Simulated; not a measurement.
# Debugging a calculation of ScAl2

Someone meant to compute ScAl2 with PBEsol, plane waves and PAW and wrote this input.

```yaml
crystal:
  lattice:
    - [0.0, 3.7776526849, 3.7776526849]
    - [3.7776526849, 0.0, 3.7776526849]
    - [3.7776526849, 3.7776526849, 0.0]
  atoms:
    - { symbol: Sc, position: [0.5, 0.5, 0.5] }
    - { symbol: Sc, position: [0.75, 0.75, 0.75] }
    - { symbol: Al, position: [0.125, 0.125, 0.125] }
    - { symbol: Al, position: [0.625, 0.125, 0.125] }
    - { symbol: Al, position: [0.125, 0.625, 0.125] }
    - { symbol: Al, position: [0.125, 0.125, 0.625] }
basis:
  ecutwfc: 420
kpoints:
  mp_grid: { grid: [8, 8, 8] }
hamiltonian:
  xc: pbesol
scf:
  occupations: { method: fixed }
output:
  forces: true
  stress: true
  eigenvalues: true
```

Command:

```bash
dft run input.yaml --threads 1 --pin off --max-ram 2560MiB --backend cpu --events-out ev --progress --plain --runs-dir out
```

Output, shortened (HF is the Harris–Foulkes energy, dr2 the density residual in eV):

```text
Pseudopotential: Sc, paw, valence charge 11, recommended cutoff 420 eV (normal)
Pseudopotential: Al, paw, valence charge 3, recommended cutoff 420 eV (normal)
Crystal: 6 atoms, lattice volume = 107.819 Å³
Basis set: ecut = 420 eV, 2085 PW (Γ), exchange–correlation on 72×72×72 points (8 copies of the dense FFT grid, shifted against one another)
Bands: 23, of which v1, the nominal top of the filled ones, is band 17 counted from 1 (16 counted from 0)
Symmetry: 48 space group operations
Space group: Fd-3m (ITA 227), of the structure as read, at distance tolerance 4.8e-5 Å
k-points: 29 of 512
PAW frozen core: Sc, regenerated for the run's functional, and the local potential with it (the file was generated under x = pbe(κ = 0.804, μ = 0.2195), c = pbe(β = 0.0667))
PAW frozen core: Al, regenerated for the run's functional, and the local potential with it (the file was generated under x = pbe(κ = 0.804, μ = 0.2195), c = pbe(β = 0.0667))
Initial density: superposition of atomic densities, corrected by the library's trained network
SCF iter   1: HF=-6323.573620 eV  Δρ=2.22e-3  dr2=3.46e-3
SCF iter   2: HF=-6323.572779 eV  Δρ=8.04e-4  dr2=3.19e-4
SCF iter   3: HF=-6323.572815 eV  Δρ=2.23e-4  dr2=2.30e-5
SCF iter   4: HF=-6323.572849 eV  Δρ=5.50e-5  dr2=8.37e-6
SCF iter   5: HF=-6323.572848 eV  Δρ=1.32e-5  dr2=1.92e-7
SCF iter   6: F=-6323.572848 eV  HF=-6323.572848 eV  Δρ=3.63e-6  dr2=4.56e-9
WARN: a fill by count may have filled part of one level: at k-index 4 the highest filled band, 8.841524 eV, and the lowest empty band, 8.841524 eV, stand 0.000e0 eV apart, within the solve's uncertainty, 3.162e-4 eV. If they are one level, whatever splits it, however little, can move the result …
SCF 1 converged in 6 iterations: F = -6323.572848 eV  dr2 = 4.56e-9
SCF converged after 6 iterations
Free energy (F): -6323.572848 eV
E sigma→0 (E₀):  -6323.572848 eV
Fermi energy:    9.658536 eV
--- Forces (eV/Å), atoms counted from 1 ---
  atom   1  Sc    -0.00000000    -0.00000000    -0.00000000
  atom   2  Sc    -0.00000000     0.00000000     0.00000000
  atom   3  Al    -0.00000000     0.00000000     0.00000000
  atom   4  Al    -0.00000000     0.00000000    -0.00000000
  atom   5  Al    -0.00000000    -0.00000000     0.00000000
  atom   6  Al    -0.00000000    -0.00000000    -0.00000000
--- Stress (GPa, compression-positive) ---
       -1.011526       0.000000      -0.000000
       -0.000000      -1.011526      -0.000000
        0.000000      -0.000000      -1.011526
  P = ⅓ Tr σ = -1.0115 GPa (-10.115 kbar)
```

Question: Which fault does the input hold?
A. Spin-orbit coupling without non-collinear spin
B. A Hubbard U on a shell that the atom lacks
C. No spin polarisation on a magnet
D. Too few SCF iterations allowed
E. Fixed occupations on a metal

Answer: E. Bands cross the Fermi level, so no fixed count of filled bands holds at every k-point. The cure is a smearing.

The change to the input:

```diff
 scf:
-  occupations: { method: fixed }
+  occupations: { method: gaussian, width: 0.1 }
```

With the mended input the run converges and gives no gap, a pressure of -1.03 GPa. The faulty run's energy lay 48.0 meV per atom higher. The faulty run also carried warnings: band overlap at count; metallic iterate.

Time of the mended run: 7.6 s on 1 thread of Intel(R) Xeon(R) Platinum 8259CL CPU @ 2.50GHz (Skylake/Cascade Lake), on a shared host, peak memory 0.45 GiB.